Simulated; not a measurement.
# Sb (P2_1/m): notebook

One crystal, Sb, is run at these levels: PBEsol; tasks: relaxation of cell and atoms.

All numbers are computed with an electronic-structure code; they aren't measurements. Logs are shortened: lines on timing, memory, paths and dates and some standing lists are left out, and cuts for length are marked.

## (1) The structure

The structure is monoclinic, space group P2_1/m (No. 11). The conventional cell has a = 4.528 Å, b = 4.421 Å, c = 6.500 Å, α = 90.00°, β = 101.72°, γ = 90.00°. Around Sb (site symmetry m) lie 3 Sb at 2.92 to 2.98 Å. Around Sb (site symmetry m) lie 3 Sb at 2.92 to 2.98 Å.

## (2) Relaxation of cell and atoms, PBEsol, target pressure 5 GPa, at which the enthalpy is minimised

input.yaml

```yaml
crystal:
  lattice:
    - [4.5277, 0.0, 0.0]
    - [0.0, 4.4211, 0.0]
    - [-1.320519, 0.0, 6.364348]
  atoms:
    - { symbol: Sb, position: [0.33993, 0.25, 0.68367] }
    - { symbol: Sb, position: [0.936638, 0.75, 0.762758] }
    - { symbol: Sb, position: [0.063362, 0.25, 0.237242] }
    - { symbol: Sb, position: [0.66007, 0.75, 0.31633] }
hamiltonian:
  xc: pbesol
  pseudopotentials: { kind: paw }
kpoints:
  mp_grid: { grid: [6, 6, 4] }
scf:
  occupations: { method: fermi_dirac, width: 0.05 }
output:
  forces: true
  stress: true
  eigenvalues: true
relax:
  f_tol: 0.01
  max_steps: 40
  cell: { stress_tol: 0.05, p_target: 5.0 }
```

Potentials or basis: built-in PAW.

Run with:

```
$ dft run input.yaml --threads 2 --pin off --max-ram 5632MiB --backend cpu --events-out ev --progress --plain --runs-dir out
```

Output:

```text
Warning: RAYON_NUM_THREADS=2 ignored (pool sized by the plan → 2); use --threads N
Engine: dft, x86_64-unknown-linux-gnu
Pseudopotentials: kind: paw
Pseudopotential: Sb, paw, valence charge 15, recommended cutoff 420 eV (normal), Sb.paw
Functional definition: PBEsol
  exchange = pbesol_x
  correlation = pbesol_c
Crystal: 4 atoms, lattice volume = 127.398 Å³
Basis set: ecut = 420 eV, 2489 PW (Γ), exchange–correlation on 64×60×90 points (8 copies of the dense FFT grid, shifted against one another)
Bands: 36, of which v1, the nominal top of the filled ones, is band 30 counted from 1 (29 counted from 0)
Symmetry: 4 space group operations
Space group: P21/m (ITA 11), of the structure as read, at distance tolerance 5.0e-5 Å
k-points: 56 of 144
Non-local potential: Sb, projectors of the file, l = 0: 2, l = 1: 2, l = 2: 2, l = 3: 2
PAW form: soft (Blöchl's): semilocal exchange-correlation on the pseudo side does not see the compensation charge
PAW frozen core: Sb, regenerated for the run's functional, and the local potential with it (the file was generated under x = pbe(κ = 0.804, μ = 0.2195149727645171), c = pbe(β = 0.06672455060314922))
PAW one-centre angular grid: Sb, 590 points (default); XC on 64 Gauss nodes
Initial density: superposition of atomic densities (neutral atoms: chi_scale 0, normalization atom), corrected by the library's trained network
Initial wavefunctions: pseudopotential atomic-orbital guess
Functional: x = pbesol(κ = 0.804, μ = 0.12345679012345678), c = pbesol(β = 0.046)
SCF iter   1: F=—  HF=-25631.837059 eV  |F-HF|=—  |Δ(HF+E_count)|=         —  Δρ=3.03e-3  dr2=1.51e-2  ethr=1.77e-3  ⟨swp⟩=7.6  Hψ=8576  notcnv=0
preconditioner: auto → Kerker (q_TF=auto, 2.407 Å⁻¹)  [metal: Δε(μ)=0.027 eV  Ē_g=7.518 eV  σ=0.050 eV  W_gap=0.13  n_scr=30 (ndim 8)  ℏωp=14.7 eV  f_vac=0.000  D(μ)=0.97/eV (n_scr^D=2)]
SCF iter   2: F=—  HF=-25631.830847 eV  |F-HF|=—  |Δ(HF+E_count)|=   6.21e-3  Δρ=1.77e-3  dr2=5.33e-3  ethr=2.52e-5  ⟨swp⟩=1.7  Hψ=2590  notcnv=0
SCF iter   3: F=—  HF=-25631.829751 eV  |F-HF|=—  |Δ(HF+E_count)|=   1.10e-3  Δρ=4.32e-4  dr2=1.87e-4  ethr=8.89e-6  ⟨swp⟩=2.1  Hψ=3660  notcnv=0
SCF iter   4: F=—  HF=-25631.829689 eV  |F-HF|=—  |Δ(HF+E_count)|=   6.21e-5  Δρ=1.84e-4  dr2=5.36e-5  ethr=3.11e-7  ⟨swp⟩=2.0  Hψ=3666  notcnv=0
SCF iter   5: F=—  HF=-25631.829676 eV  |F-HF|=—  |Δ(HF+E_count)|=   1.25e-5  Δρ=7.88e-5  dr2=1.22e-5  ethr=8.93e-8  ⟨swp⟩=2.9  Hψ=3872  notcnv=0
SCF iter   6: F=—  HF=-25631.829673 eV  |F-HF|=—  |Δ(HF+E_count)|=   3.11e-6  Δρ=1.94e-5  dr2=9.68e-7  ethr=2.04e-8  ⟨swp⟩=3.0  Hψ=3683  notcnv=0
SCF iter   7: F=—  HF=-25631.829673 eV  |F-HF|=—  |Δ(HF+E_count)|=   1.34e-7  Δρ=6.40e-6  dr2=1.36e-7  ethr=1.61e-9  ⟨swp⟩=3.0  Hψ=3174  notcnv=0
SCF iter   8: F=-25631.829673 eV  HF=-25631.829673 eV  |F-HF|=1.08e-8  |Δ(HF+E_count)|=   2.13e-8  Δρ=2.63e-6  dr2=1.60e-8  ethr=1.67e-10  ⟨swp⟩=7.2  Hψ=7096  notcnv=0
SCF 1 converged in 8 iterations: F = -25631.829673 eV  dr2 = 1.60e-8
[... 211 lines left out ...]
Free energy (F): -25632.015920 eV
Harris-Foulkes:  -25632.015920 eV  (|F-HF|=3.64e-12)
Internal energy: -25632.004384 eV  (E = F + TS)
E sigma→0 (E₀):  -25632.010152 eV
Entropy (-TS):   -0.011536 eV (-2.884 meV/atom)
Fermi energy:    11.728396 eV
--- Per-component energies (eV) ---
  E_band       = -572.151507
  E_kinetic    = 835.232821
  E_local      = -5892.811251  (includes V_loc(G=0)·N_el)
  E_nonlocal   = 1457.640713
  E_hartree    = 2697.858864
  E_xc         = -553.068024
  E_vxc        = -390.629278  (∫ρ·V_xc dr)
  E_paw        = -17999.338966  (= ΣΔE_a)
  E_vpaw       = -1977.302213  (= ΣTr[D̂ρ^β])
  E_aug_tail   = -0.000007  (compensation charges beyond the density's cutoff)
  E_ewald      = -6178.845962
  E_core_change = 1.327428  (= ΣΔE_core)
  E_smearing   = -0.011536  (= −TS)
  E_closure    = -0.000000  (closes the sum)
  Σ components = -25632.015920   (vs F -25632.015920, Δ=0.00e0)
--- Forces (eV/Å), atoms counted from 1 ---
  atom   1  Sb    -0.00178861    -0.00000000     0.00140856
  atom   2  Sb     0.00211687    -0.00000000     0.00249023
  atom   3  Sb    -0.00211687     0.00000000    -0.00249023
  atom   4  Sb     0.00178861     0.00000000    -0.00140856
  max |Σ_I F_I| component: 6.51e-19 eV/Å
--- Stress (GPa, compression-positive) ---
        5.001201      -0.000000      -0.043906
       -0.000000       4.993831      -0.000000
       -0.043906      -0.000000       5.006279
  P = ⅓ Tr σ = 5.0004 GPa (50.004 kbar)
--- Band table (eV; the first three rows and the last of 56) ---
  k-point 0: bands = ["-17.5934", "-17.5869", "-17.5509", "-17.4814", "-17.4789", "-17.4586", "-17.4429", "-17.4251", "-17.3865", "-17.3837", "-17.3694", "-17.3515", "-17.3500", "-17.3288", "-17.3178", "-17.3142", "-17.3140", "-17.2300", "-17.2275", "-17.2188", "-1.6089", "1.1845", "4.5004", "5.3822", "7.1159", "7.6089", "8.4809", "9.2976", "9.4294", "11.0345", "13.6507", "14.9214", "15.6218", "15.6872", "15.8244", "15.8640"]
  k-point 1: bands = ["-17.5924", "-17.5877", "-17.5234", "-17.4805", "-17.4781", "-17.4477", "-17.4235", "-17.4121", "-17.3970", "-17.3946", "-17.3622", "-17.3563", "-17.3562", "-17.3300", "-17.3254", "-17.3212", "-17.3170", "-17.2488", "-17.2297", "-17.2278", "-1.3590", "0.4560", "4.7336", "6.6013", "6.6711", "7.3505", "8.6753", "8.8431", "9.8920", "11.7228", "12.6774", "13.8881", "15.5421", "15.6068", "16.0084", "16.7844"]
  k-point 2: bands = ["-17.5907", "-17.5890", "-17.4793", "-17.4778", "-17.4669", "-17.4462", "-17.4239", "-17.4186", "-17.4090", "-17.3940", "-17.3476", "-17.3475", "-17.3403", "-17.3398", "-17.3325", "-17.3232", "-17.3214", "-17.3074", "-17.2292", "-17.2284", "-0.6636", "-0.5915", "5.3547", "5.5367", "7.9811", "8.0202", "9.1680", "9.3484", "9.3718", "9.4402", "14.0951", "14.4719", "14.5348", "14.7178", "15.9985", "16.2635"]
  k-point 55: bands = ["-17.5561", "-17.5561", "-17.4819", "-17.4819", "-17.4571", "-17.4571", "-17.3975", "-17.3975", "-17.3888", "-17.3888", "-17.3865", "-17.3865", "-17.3515", "-17.3515", "-17.3481", "-17.3481", "-17.3041", "-17.3041", "-17.2242", "-17.2242", "1.4121", "1.4121", "4.2178", "4.2178", "5.3331", "5.3331", "7.0338", "7.0338", "8.4783", "8.4783", "13.6014", "13.6014", "16.9898", "16.9898", "17.7137", "17.7137"]
--- Relaxed structure (18 steps of the walk, 17 accepted, 1 SCFs on fresh bases) ---
  F+E_penalty+E_count = -25632.01592037 eV   max|allowed force component| = 2.490e-3 eV/Å   (the final SCF, on the basis selected at the relaxed cell)
  cell:  # Å, volume = 105.9269 Å³
    - [3.9643170807640993, 1.4771359497320004e-16, -0.6652428912788596]
    - [1.4423583160015343e-16, 4.40128526744585, 2.104822713361893e-17]
    - [-2.091303154316398, -1.2781414997943883e-17, 6.421910375822008]
  atoms:
    - { symbol: Sb, position: [0.486459421479939, 0.25, 0.7496335573541232] }
    - { symbol: Sb, position: [0.9854530883901211, 0.7500000000000002, 0.7487599613708971] }
    - { symbol: Sb, position: [0.014546911609878976, 0.25, 0.25124003862910316] }
    - { symbol: Sb, position: [0.5135405785200611, 0.7500000000000002, 0.2503664426458767] }
```

Wall time 1.9 min (2 threads of Intel Xeon Platinum 8259CL at 2.50GHz (Skylake/Cascade Lake), shared host); peak memory 0.58 GiB.

Results:

* Free energy: -25632.0159 eV
* Relaxed volume: 26.48 Å³/atom
* Relaxed cell: a = 4.020 Å, b = 4.401 Å, c = 6.754 Å, α = 90.00°, β = 117.56°, γ = 90.00°
* Space group after relaxing (to 0.05 Å): C2/m (No. 12)
* Energy change on relaxing (the enthalpy is what falls): -46.6 meV/atom
* Ionic steps: 18
* Pressure after relaxing: 5.0 GPa
* Largest force after relaxing: 0.003 eV/Å
* Band gap on the k mesh: none (metal or under the smearing width)

Forces in eV/Å, atoms in the order of the input:
```
Sb  -0.002  0.000  0.001
Sb   0.002  0.000  0.002
Sb  -0.002  0.000 -0.002
Sb   0.002  0.000 -0.001
```

Step by step:
| step | energy change (eV) | largest force (eV/Å) | volume (Å³) |
| --- | --- | --- | --- |
| 1 | 0.0000 | 0.1446 | 127.40 |
| 2 | 0.0319 | 0.5027 | 111.30 |
| 3 | 0.1209 | 0.1910 | 105.02 |
| 4 | 0.0600 | 0.1783 | 105.45 |
| 5 | 0.0255 | 0.2332 | 103.83 |
| 6 | -0.0098 | 0.1064 | 102.69 |
| 7 | -0.0245 | 0.1487 | 102.78 |
| 8 | -0.0281 | 0.0402 | 102.70 |
| 9 | -0.0727 | 0.0444 | 103.60 |
| 10 | -0.1293 | 0.0362 | 105.10 |
| 11 | -0.1770 | 0.0601 | 106.40 |
| 12 | -0.1685 | 0.0489 | 105.74 |
| 13 | -0.1760 | 0.0228 | 105.79 |
| 14 | -0.1694 | 0.0619 | 105.42 |
| 15 | -0.1803 | 0.0096 | 105.69 |
| 16 | -0.1850 | 0.0027 | 105.84 |
| 17 | -0.1879 | 0.0032 | 105.93 |
| 18 | -0.1862 | 0.0033 | 105.93 |

Final structure:
```xyz
4
Lattice="3.9643 0.0000 -0.6652 0.0000 4.4013 0.0000 -2.0913 0.0000 6.4219" Properties=species:S:1:pos:R:3 pbc="T T T"
Sb    0.3608    1.1003    4.4905
Sb    2.3408    3.3010    4.1529
Sb   -0.4678    1.1003    1.6038
Sb    1.5122    3.3010    1.2662
```

Levels at points of the mesh, in eV from the Fermi level:
```tsv
k point	band 26	band 27	band 28	band 29	band 30	band 31	band 32	band 33	band 34	band 35
(0.00, 0.00, 0.00)	-4.12	-3.25	-2.43	-2.30	-0.69	1.92	3.19	3.89	3.96	4.10
(0.00, 0.00, -0.50)	-3.71	-2.56	-2.38	-2.36	-2.29	2.37	2.74	2.81	2.99	4.27
(0.00, -0.50, 0.00)	-4.58	-1.01	-1.01	-0.27	-0.27	0.74	0.74	2.00	2.00	5.18
(0.00, -0.50, -0.50)	-0.77	-0.75	-0.75	-0.45	-0.45	-0.41	-0.41	1.11	1.11	1.25
(-0.50, 0.00, 0.00)	-1.47	-1.37	-1.37	-0.72	-0.72	-0.67	-0.67	-0.31	-0.31	1.10
(-0.50, 0.00, -0.50)	-4.14	-1.90	-1.90	-1.46	-1.46	0.22	0.23	1.18	1.18	4.80
(-0.50, -0.50, 0.00)	-5.51	-5.43	-5.43	-0.11	-0.11	0.15	0.15	5.34	5.34	5.50
(-0.50, -0.50, -0.50)	-6.40	-4.69	-4.69	-3.25	-3.25	1.87	1.87	5.26	5.26	5.99
```

Caveat: the volume moved by over 15 %; the plane-wave basis is chosen anew once the cell has moved, so the energies of steps on either side of that aren't comparable; the PAW data sets come from PBE, with cores solved anew for the run's functional, which leaves a small shift of forces and pressure. The run has no spin-orbit coupling, so splittings on Sb are missing.

## (3) Relaxation of cell and atoms, PBEsol, target pressure 10 GPa, at which the enthalpy is minimised

input.yaml: that of step 2 with these lines changed.

```diff
@@ -24,2 +24,2 @@
   max_steps: 40
-  cell: { stress_tol: 0.05, p_target: 5.0 }
+  cell: { stress_tol: 0.05, p_target: 10.0 }
```

Potentials or basis: built-in PAW.

Run with:

```
$ dft run input.yaml --threads 2 --pin off --max-ram 5632MiB --backend cpu --events-out ev --progress --plain --runs-dir out
```

Wall time 1.8 min (2 threads of Intel Xeon Platinum 8259CL at 2.50GHz (Skylake/Cascade Lake), shared host); peak memory 0.58 GiB.

It converged, with:

- Free energy: -25631.6529 eV
- Relaxed volume: 24.50 Å³/atom
- Relaxed cell: a = 3.871 Å, b = 4.479 Å, c = 5.831 Å, α = 90.00°, β = 104.20°, γ = 90.00°
- Space group after relaxing (to 0.05 Å): P2_1/m (No. 11)
- Energy change on relaxing (the enthalpy is what falls): +44.2 meV/atom
- Ionic steps: 16
- Pressure after relaxing: 10.0 GPa
- Largest force after relaxing: 0.005 eV/Å
- Band gap on the k mesh: none (metal or under the smearing width)

Forces in eV/Å, atoms in the order of the input:
```
Sb   0.004  0.000  0.002
Sb  -0.002  0.000  0.003
Sb   0.002  0.000 -0.003
Sb  -0.004  0.000 -0.002
```

Step by step:
```csv
step,energy change (eV),largest force (eV/Å),volume (Å³)
1,0.0000,0.1446,127.40
2,0.0666,0.6296,110.88
3,0.3343,0.4390,100.92
4,0.3260,0.2588,98.34
5,0.2985,0.2712,97.02
6,0.2170,0.1739,98.12
7,0.2070,0.0539,97.92
8,0.2394,0.0653,97.25
9,0.1870,0.1442,97.82
10,0.1755,0.1088,97.96
11,0.1627,0.0123,98.14
12,0.1738,0.0128,97.96
13,0.1736,0.0052,97.96
14,0.1685,0.0030,98.04
15,0.1721,0.0044,97.98
16,0.1768,0.0046,97.98
```

Final structure:
```
CELL_PARAMETERS angstrom
3.86909 0.00000 -0.10517
0.00000 4.47865 0.00000
-1.27627 0.00000 5.68924
ATOMIC_POSITIONS crystal
Sb 0.35076 0.25000 0.76049
Sb 0.84908 0.75000 0.74409
Sb 0.15092 0.25000 0.25591
Sb 0.64924 0.75000 0.23951
```

Levels at points of the mesh, in eV from the Fermi level:
```tsv
k point	band 26	band 27	band 28	band 29	band 30	band 31	band 32	band 33	band 34	band 35
(0.00, 0.00, 0.00)	-4.30	-2.53	-2.30	-2.30	-1.25	2.77	2.83	3.59	4.11	4.57
(0.00, 0.00, -0.50)	-4.21	-3.18	-2.06	-1.84	-1.11	0.94	2.79	3.28	3.40	4.09
(0.00, -0.50, 0.00)	-4.92	-0.34	-0.34	-0.23	-0.23	0.86	0.86	1.47	1.47	5.94
(0.00, -0.50, -0.50)	-1.13	-0.72	-0.72	-0.19	-0.19	0.20	0.20	1.64	1.64	2.48
(-0.50, 0.00, 0.00)	-3.69	-2.30	-2.29	-2.01	-1.97	-0.07	0.16	0.70	0.88	3.79
(-0.50, 0.00, -0.50)	-2.27	-2.09	-1.90	-1.80	-1.68	-0.57	-0.51	0.05	0.27	2.59
(-0.50, -0.50, 0.00)	-6.13	-5.18	-5.18	-2.47	-2.47	1.25	1.25	5.51	5.51	6.56
(-0.50, -0.50, -0.50)	-5.93	-5.59	-5.59	-0.89	-0.89	1.16	1.16	5.49	5.49	5.97
```

Caveat: the volume moved by over 15 %; the plane-wave basis is chosen anew once the cell has moved, so the energies of steps on either side of that aren't comparable; the PAW data sets come from PBE, with cores solved anew for the run's functional, which leaves a small shift of forces and pressure.
